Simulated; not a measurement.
**AlNi: energy along a strain**

AlNi, P4/mmm, a = 2.859 Å, c = 2.869 Å. The structure is a Materials Project entry; whether it is the stable form wasn't checked. The program: PBEsol, PAW, 420 eV, Γ-centred 20×20×20 mesh on 2 atoms, Gaussian smearing 0.15 eV; no spin polarisation. Cell vectors (Å): 2.021 -2.021 0.000; 2.021 2.021 0.000; 0.000 0.000 2.869. The cell is strained by x per cent times the pattern (1 1 0 0 0 0) in the order xx yy zz yz xz xy (engineering shears), with fractional coordinates held. y is the free energy over the start, V0 = 11.724 Å³/atom.

```tsv
x (%)	y (meV/atom)
-2.00	?
-1.50	6.62
-1.00	2.96
-0.50	0.77
0.00	0.00
0.50	0.59
1.00	2.49
1.50	5.65
1.75	7.69
2.00	10.02
```

**Question.** Fit y = c1 x + c2 x² + c3 x³ to the other rows, get the stiffness along the pattern, and predict the missing energy.

**Answer.** Least squares on the rows shown. y = −0.1656 x + 2.727 x² − 0.06956 x³. The clamped-ion stiffness p·C·p = 2 × 27.27 eV × 160.2 / 11.724 Å³ = 745 GPa; c1 is there for the stress left in the start, which by itself gives a slope of -0.17 meV/atom per %. At x = -2.00 the fit asked for gives 11.80 meV/atom. The run gave 11.80 meV/atom, the same to the digits shown.

Cost: 10 runs of about 1.7 core-minutes in all, on Intel Xeon 6975P-C (Granite Rapids) (shared hosts).